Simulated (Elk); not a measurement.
A run of Elk 11.2.3 (patched build):

elk_wannier.in

```
tasks
  550

xctype
  3

rgkmax
  8.0

gmaxvr
  14.0

lmaxapw
  9

lmaxo
  8

nrmtscf
  1.5

nempty
  14

epspot
  1e-06

epsengy
  1e-05

maxscl
  120

stype
  3

swidth
  0.001837466

tshift
  .false.

seedname
  wannier

idxw90
  13-31

projw90
  .true.

lprojw90
  1 0 1 -1 -1
  2 0 1 2 -1

num_iter
  1500

dis_num_iter
  600

xlwin
  conv_tol = 1e-9
  conv_window = 4
  num_print_cycles = 50
  dis_froz_max = 2.0
  dis_mix_ratio = 0.7

sppath
  './'

avec
  6.18296614553 0.00000000000 0.00000000000
  0.00000000000 6.18296614553 0.00000000000
  0.00000000000 0.00000000000 6.18296614553

atoms
  2
  'In.in'
  1
  0.0000000000 0.0000000000 0.0000000000   0.000 0.000 0.000
  'Pd.in'
  1
  0.5000000000 0.5000000000 0.5000000000   0.000 0.000 0.000

ngridk
  4 4 4
```

In.in

```
 'In'                                       : spsymb
 'indium'                                   : spname
  -49.0000                                  : spzn
   209300.4102                              : spmass
  0.285714E-06    2.5600    54.7600    600    : rminsp, rmt, rmaxsp, nrmt
  16                                        : nstsp
   1   0   1   2.00000  T                   : nsp, lsp, ksp, occsp, spcore
   2   0   1   2.00000  T
   2   1   1   2.00000  T
   2   1   2   4.00000  T
   3   0   1   2.00000  T
   3   1   1   2.00000  T
   3   1   2   4.00000  T
   3   2   2   4.00000  T
   3   2   3   6.00000  T
   4   0   1   2.00000  T
   4   1   1   2.00000  F
   4   1   2   4.00000  F
   4   2   2   4.00000  F
   4   2   3   6.00000  F
   5   0   1   2.00000  F
   5   1   1   1.00000  F
   1                                        : apword
    0.1500   0  F                           : apwe0, apwdm, apwve
   0                                        : nlx
   5                                        : nlorb
   0   2                                    : lorbl, lorbord
    0.1500   0  F                           : lorbe0, lorbdm, lorbve
    0.1500   1  F
   1   2                                    : lorbl, lorbord
    0.1500   0  F                           : lorbe0, lorbdm, lorbve
    0.1500   1  F
   2   2                                    : lorbl, lorbord
    0.1500   0  F                           : lorbe0, lorbdm, lorbve
    0.1500   1  F
   1   2                                    : lorbl, lorbord
    0.1500   0  F                           : lorbe0, lorbdm, lorbve
   -2.7840   0  T
   2   2                                    : lorbl, lorbord
    0.1500   0  F                           : lorbe0, lorbdm, lorbve
   -0.6687   0  T
```

Contents of Pd.in:

```
 'Pd'                                       : spsymb
 'palladium'                                : spname
  -46.0000                                  : spzn
   193991.7927                              : spmass
  0.294884E-06    2.5600    40.2224    500    : rminsp, rmt, rmaxsp, nrmt
  14                                        : nstsp
   1   0   1   2.00000  T                   : nsp, lsp, ksp, occsp, spcore
   2   0   1   2.00000  T
   2   1   1   2.00000  T
   2   1   2   4.00000  T
   3   0   1   2.00000  T
   3   1   1   2.00000  T
   3   1   2   4.00000  T
   3   2   2   4.00000  T
   3   2   3   6.00000  T
   4   0   1   2.00000  F
   4   1   1   2.00000  F
   4   1   2   4.00000  F
   4   2   2   4.00000  F
   4   2   3   6.00000  F
   1                                        : apword
    0.1500   0  F                           : apwe0, apwdm, apwve
   0                                        : nlx
   6                                        : nlorb
   0   2                                    : lorbl, lorbord
    0.1500   0  F                           : lorbe0, lorbdm, lorbve
    0.1500   1  F
   1   2                                    : lorbl, lorbord
    0.1500   0  F                           : lorbe0, lorbdm, lorbve
    0.1500   1  F
   2   2                                    : lorbl, lorbord
    0.1500   0  F                           : lorbe0, lorbdm, lorbve
    0.1500   1  F
   0   2                                    : lorbl, lorbord
    0.1500   0  F                           : lorbe0, lorbdm, lorbve
   -3.1379   0  T
   1   2                                    : lorbl, lorbord
    0.1500   0  F                           : lorbe0, lorbdm, lorbve
   -1.8352   0  T
   2   2                                    : lorbl, lorbord
    0.1500   0  F                           : lorbe0, lorbdm, lorbve
   -0.1522   0  T
```

elk_ground_state.in

```
tasks
  0

xctype
  3

rgkmax
  8.0

gmaxvr
  14.0

lmaxapw
  9

lmaxo
  8

nrmtscf
  1.5

nempty
  14

epspot
  1e-06

epsengy
  1e-05

maxscl
  120

stype
  3

swidth
  0.001837466

tshift
  .false.

sppath
  './'

avec
  6.18296614553 0.00000000000 0.00000000000
  0.00000000000 6.18296614553 0.00000000000
  0.00000000000 0.00000000000 6.18296614553

atoms
  2
  'In.in'
  1
  0.0000000000 0.0000000000 0.0000000000   0.000 0.000 0.000
  'Pd.in'
  1
  0.5000000000 0.5000000000 0.5000000000   0.000 0.000 0.000

ngridk
  4 4 4
```

File wannier.win:

```
length_unit = bohr
num_wann =        13
num_bands =       19
num_iter =     1500
dis_num_iter =      600

trial_step =   0.1000000000E-02

begin unit_cell_cart
bohr
   6.182966146       0.000000000       0.000000000    
   0.000000000       6.182966146       0.000000000    
   0.000000000       0.000000000       6.182966146    
end unit_cell_cart

begin atoms_frac
 In   0.000000000       0.000000000       0.000000000    
 Pd  0.5000000000      0.5000000000      0.5000000000    
end atoms_frac

begin projections
 In:l=0;l=1
 Pd:l=0;l=1;l=2
end projections

mp_grid =      4     4     4

begin kpoints
   0.000000000       0.000000000       0.000000000    
  0.2500000000       0.000000000       0.000000000    
  0.5000000000       0.000000000       0.000000000    
  0.2500000000      0.2500000000       0.000000000    
  0.5000000000      0.2500000000       0.000000000    
  0.5000000000      0.5000000000       0.000000000    
  0.2500000000      0.2500000000      0.2500000000    
  0.5000000000      0.2500000000      0.2500000000    
  0.5000000000      0.5000000000      0.2500000000    
  0.5000000000      0.5000000000      0.5000000000    
  0.7500000000      0.7500000000      0.7500000000    
  0.5000000000      0.7500000000      0.7500000000    
  0.2500000000      0.7500000000      0.7500000000    
   0.000000000      0.7500000000      0.7500000000    
  0.7500000000      0.5000000000      0.7500000000    
  0.5000000000      0.5000000000      0.7500000000    
  0.2500000000      0.5000000000      0.7500000000    
   0.000000000      0.5000000000      0.7500000000    
  0.7500000000      0.2500000000      0.7500000000    
  0.5000000000      0.2500000000      0.7500000000    
  0.2500000000      0.2500000000      0.7500000000    
   0.000000000      0.2500000000      0.7500000000    
  0.7500000000       0.000000000      0.7500000000    
  0.5000000000       0.000000000      0.7500000000    
  0.2500000000       0.000000000      0.7500000000    
   0.000000000       0.000000000      0.7500000000    
  0.7500000000      0.7500000000      0.5000000000    
  0.5000000000      0.7500000000      0.5000000000    
  0.2500000000      0.7500000000      0.5000000000    
   0.000000000      0.7500000000      0.5000000000    
  0.7500000000      0.5000000000      0.5000000000    
  0.2500000000      0.5000000000      0.5000000000    
   0.000000000      0.5000000000      0.5000000000    
  0.7500000000      0.2500000000      0.5000000000    
  0.5000000000      0.2500000000      0.5000000000    
  0.2500000000      0.2500000000      0.5000000000    
   0.000000000      0.2500000000      0.5000000000    
  0.7500000000       0.000000000      0.5000000000    
  0.5000000000       0.000000000      0.5000000000    
  0.2500000000       0.000000000      0.5000000000    
   0.000000000       0.000000000      0.5000000000    
  0.7500000000      0.7500000000      0.2500000000    
  0.5000000000      0.7500000000      0.2500000000    
  0.2500000000      0.7500000000      0.2500000000    
   0.000000000      0.7500000000      0.2500000000    
  0.7500000000      0.5000000000      0.2500000000    
  0.2500000000      0.5000000000      0.2500000000    
   0.000000000      0.5000000000      0.2500000000    
  0.7500000000      0.2500000000      0.2500000000    
   0.000000000      0.2500000000      0.2500000000    
  0.7500000000       0.000000000      0.2500000000    
  0.5000000000       0.000000000      0.2500000000    
  0.2500000000       0.000000000      0.2500000000    
   0.000000000       0.000000000      0.2500000000    
  0.7500000000      0.7500000000       0.000000000    
  0.5000000000      0.7500000000       0.000000000    
  0.2500000000      0.7500000000       0.000000000    
   0.000000000      0.7500000000       0.000000000    
  0.7500000000      0.5000000000       0.000000000    
  0.2500000000      0.5000000000       0.000000000    
   0.000000000      0.5000000000       0.000000000    
  0.7500000000      0.2500000000       0.000000000    
   0.000000000      0.2500000000       0.000000000    
  0.7500000000       0.000000000       0.000000000    
end kpoints

  conv_tol = 1e-9
  conv_window = 4
  num_print_cycles = 50
  dis_froz_max = 2.0
  dis_mix_ratio = 0.7
```

Potentials or basis: APW+lo.

Run with:

```console
$ export OMP_NUM_THREADS=2; cp elk_ground_state.in elk.in; elk; cp elk_wannier.in elk.in; elk; wannier90.x wannier
```

Hardware: 2 threads of Arm Neoverse V2 (shared host).

Estimate the wall time of this run.

Wall time 37 s on 2 threads of Arm Neoverse V2, on a shared host, peak memory 0.08 GiB. Counts: scf iterations 17, k points 10, basis 158.
